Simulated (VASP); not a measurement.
Mg3ZnO4, 8 atoms in the cell. Symmetry: P4mm, No. 99, tetragonal system. Conventional cell: a = 4.280 Å, b = 4.280 Å, c = 4.280 Å, α = 90.00°, β = 90.00°, γ = 90.00°. Mg (site symmetry 4mm) is surrounded by 1 O at 1.69 Å. Mg (site symmetry 2mm) has 6 O at 2.14 to 2.19 Å as nearest neighbours. Zn (site symmetry 4mm) is surrounded by 6 O at 2.14 Å. O (site symmetry 4mm) has 4 Mg at 2.14 Å and 2 Zn at 2.14 Å as nearest neighbours. O (site symmetry 4mm) has 1 Mg at 1.69 Å as nearest neighbours. Around O (site symmetry 2mm) lie 4 Mg at 2.14 Å and 2 Zn at 2.14 Å. The cell comes from a database or a generator and needn't be the stable form of this composition. The cell isn't the ideal one: atom 6 (O) moved -0.450 Å towards its neighbour atom 1 (Mg) at 2.140 Å.

```yaml
Program: VASP 6.6.1
Task: single point
Functional: PBEsol
Potentials_or_basis: VASP PAW PBE potentials, release 64 (Mg, Zn, O)
Cutoff: 520 eV
k_mesh: 6 × 6 × 6
Occupations: gaussian, width 0.05 eV
Spin: no spin polarisation
Dipole_correction: no
Further_INCAR_settings: ALGO = Normal; EDIFF = 1e-07; NBANDS = 31
```

Potentials or basis: VASP PAW PBE potentials, release 64 (Mg, Zn, O).

Launch:

```console
$ cat potpaw_PBE.64/Mg/POTCAR potpaw_PBE.64/Zn/POTCAR potpaw_PBE.64/O/POTCAR > POTCAR
$ mpirun -np 1 vasp_std > vasp.out
```

Hardware: 1 thread of Intel(R) Xeon(R) 6975P-C (Granite Rapids) (shared host).

How long does it take, and how much memory?

Run time: 36 s on 1 thread of Intel(R) Xeon(R) 6975P-C (Granite Rapids), with other jobs on the host, peak memory 0.23 GiB. Counts: scf iterations 15, k points 40.
